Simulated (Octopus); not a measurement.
# ZnPt (P4/mmm) in Octopus: reference runs

Reference runs on ZnPt: the cell as given.

Everything below comes from runs of Octopus 16.4. Logs are shortened: lines on timing, memory, paths and dates and some standing lists are left out, and cuts for length are marked.

## (1) The structure

It takes space group P4/mmm (No. 123, tetragonal). Conventional cell: a = 2.864 Å, b = 2.864 Å, c = 3.510 Å, α = 90.00°, β = 90.00°, γ = 90.00°. Around Pt (site symmetry 4/mmm) lie 8 Zn at 2.68 Å and 4 Pt at 2.86 Å. Zn (site symmetry 4/mmm) is surrounded by 8 Pt at 2.68 Å and 4 Zn at 2.86 Å.

## (2) Single point, PBEsol

The input, inp:

```
CalculationMode = gs
UnitsOutput = eV_Angstrom
PeriodicDimensions = 3
ExperimentalFeatures = yes
PseudopotentialSet = pseudodojo_pbesol
%LatticeParameters
 1*angstrom | 1*angstrom | 1*angstrom
%
%LatticeVectors
 2.864 | 0 | 0
 0 | 2.864 | 0
 0 | 0 | 3.51
%
%ReducedCoordinates
 "Pt" | 0 | 0 | 0
 "Zn" | 0.5 | 0.5 | 0.5
%
%Spacing
 0.11933333*angstrom | 0.11933333*angstrom | 0.11700000*angstrom
%
DerivativesOrder = 8
%KPointsGrid
 9 | 9 | 8
%
KPointsUseSymmetries = yes
XCFunctional = gga_x_pbe_sol + gga_c_pbe_sol
SmearingFunction = fermi_dirac
Smearing = 0.05*eV
ExtraStates = 8
Eigensolver = chebyshev_filter
ConvRelDens = 3e-7
MaximumIter = 120
%Output
 density | cube
 elf | cube
 potential | cube
%
```

Potentials or basis: pseudodojo_pbesol (PseudoDojo 0.4, PBEsol).

Started as:

```bash
$ OMP_NUM_THREADS=1 octopus > out.log
```

out.log:

```text
Running octopus

Version                : 16.4
Optional libraries     :

************************** Calculation Mode **************************
Input: [CalculationMode = gs]
**********************************************************************

Input: [SpinComponents = unpolarized]

******************************* Space ********************************
Octopus will run in 3 dimension(s).
Octopus will treat the system as periodic in 3 dimension(s).
**********************************************************************

Input: [AllElectronType = no]
Input: [PseudopotentialSet = pseudodojo_pbesol]
Reading Coordinates from ReducedCoordinates block

****************************** Species *******************************
  Species 'Pt'
    type             : pseudopotential
    file             : 'Pt.upf'
    file format      : UPF2
    valence charge   : 18.0
    atomic number    :  78
    form on file     : kleinman-bylander
    lmax             : 3
    llocal           : -1
    projectors per l : 2
    total projectors : 8
    application form : kleinman-bylander
    orbitals         : 10
    bound orbitals   : 10

  Species 'Zn'
    type             : pseudopotential
    file             : 'Zn.upf'
    file format      : UPF2
    valence charge   : 20.0
    atomic number    :  30
    form on file     : kleinman-bylander
    lmax             : 2
    llocal           : -1
    projectors per l : 2
    total projectors : 6
    application form : kleinman-bylander
    orbitals         : 10
    bound orbitals   : 10

**********************************************************************

[... 301 lines left out ...]
Converged eigenvectors: 0

#  State  KPoint  Eigenvalue [eV]  Occupation    Error
      1       1     -117.250402    2.000000   ( 5.3E-08)
      1       3     -117.250400    2.000000   ( 3.9E-06)
      1       8     -117.250396    2.000000   ( 4.0E-06)
      1      19     -117.250392    2.000000   ( 7.2E-06)
      1      33     -117.250391    2.000000   ( 5.5E-06)
      1       2     -117.250351    2.000000   ( 2.2E-06)
      1       5     -117.250349    2.000000   ( 3.6E-06)
      1      11     -117.250345    2.000000   ( 5.4E-06)
[... 23 lines left out ...]
     27      72       31.138662    0.000000   ( 2.0E-01)
     27      58       31.142677    0.000000   ( 2.7E-01)
     27       1       31.609865    0.000000   ( 2.4E-01)
     27      70       31.684251    0.000000   ( 2.3E-01)
     27      64       31.914703    0.000000   ( 2.4E-01)
     27      74       32.014123    0.000000   ( 1.9E-01)
     27      75       32.550453    0.000000   ( 2.3E-01)
     27      27       32.556625    0.000000   ( 2.5E-01)

Density of states:

------------------------------------------------------%---------------
------------------------------------------------------%---------------
---------------------%--------------------------------%%--------------
---------------------%--------------------------------%%%-------------
---------------------%--------------------------------%%%-------------
---------------------%------------%-------------------%%%%------------
---------------------%-----------%%-------------------%%%%------------
%-----------%--------%-----------%%-------------------%%%%------------
%-----------%--------%-----------%%-------------------%%%%%%%%%%%%%%--
%-----------%--------%-----------%%------------------%%%%%%%%%%%%%%%%-
                                                         ^

Fermi energy =     7.486519 eV

**********************************************************************

*********************** SCF CYCLE ITER #    2 ************************
 etot  = -9.21148464E+03 abs_ev   =  2.45E+01 rel_ev   =  2.26E-02
 ediff =        1.99E+00 abs_dens =  4.64E-01 rel_dens =  1.22E-02
Matrix vector products: 1875
Converged eigenvectors: 0
[... 151 lines left out ...]
*********************** SCF CYCLE ITER #   15 ************************
 etot  = -9.23863837E+03 abs_ev   =  1.48E-04 rel_ev   =  1.35E-07
 ediff =        1.20E-05 abs_dens =  2.50E-06 rel_dens =  6.58E-08
Matrix vector products: 1875
Converged eigenvectors: 73

#  State  KPoint  Eigenvalue [eV]  Occupation    Error
      1       1     -118.693189    2.000000   ( 1.7E-08)
      1       3     -118.693187    2.000000   ( 1.7E-08)
      1       8     -118.693184    2.000000   ( 1.7E-08)
      1      19     -118.693180    2.000000   ( 1.7E-08)
      1      33     -118.693179    2.000000   ( 1.7E-08)
      1       2     -118.693140    2.000000   ( 1.7E-08)
      1       5     -118.693139    2.000000   ( 1.7E-08)
      1      11     -118.693135    2.000000   ( 1.7E-08)
[... 23 lines left out ...]
     27      72       27.922723    0.000000   ( 1.8E-02)
     27      10       28.097206    0.000000   ( 1.0E-02)
     27      64       28.163810    0.000000   ( 2.1E-02)
     27      42       28.516059    0.000000   ( 1.4E-02)
     27      74       29.134285    0.000000   ( 2.3E-02)
     27      70       29.236843    0.000000   ( 2.5E-02)
     27      73       29.271423    0.000000   ( 2.4E-02)
     27      75       30.648817    0.000000   ( 1.3E-02)

Density of states:

-------------------------------------------------------%--------------
-------------------------------------------------------%--------------
-------------------------------------------------------%--------------
-------------------------------------------------------%--------------
---------------------%------------%--------------------%--------------
---------------------%------------%--------------------%-%------------
---------------------%------------%--------------------%%%------------
---------------------%------------%--------------------%%%------------
%------------%-------%------------%--------------------%%%--%-%%%%%---
%------------%-------%------------%-------------------%%%%%%%%%%%%%%--
                                                          ^

Fermi energy =     6.870885 eV

**********************************************************************

Info: SCF converged in   15 iterations

** Warning:
**   Some of the states are not fully converged!

Info: Number of matrix-vector products:      28125
Info: Writing output to static/

Info: Finished writing information to 'restart/gs'.

Octopus emitted 20 warnings.
```

It took 8.9 min on 1 thread of Arm Neoverse V1, shared host; peak memory 1.8 GiB.

What came out:

| Item | Value |
| --- | --- |
| Free energy | -9238.6420 eV |
| Band gap on the k mesh | none (metal or under the smearing width) |
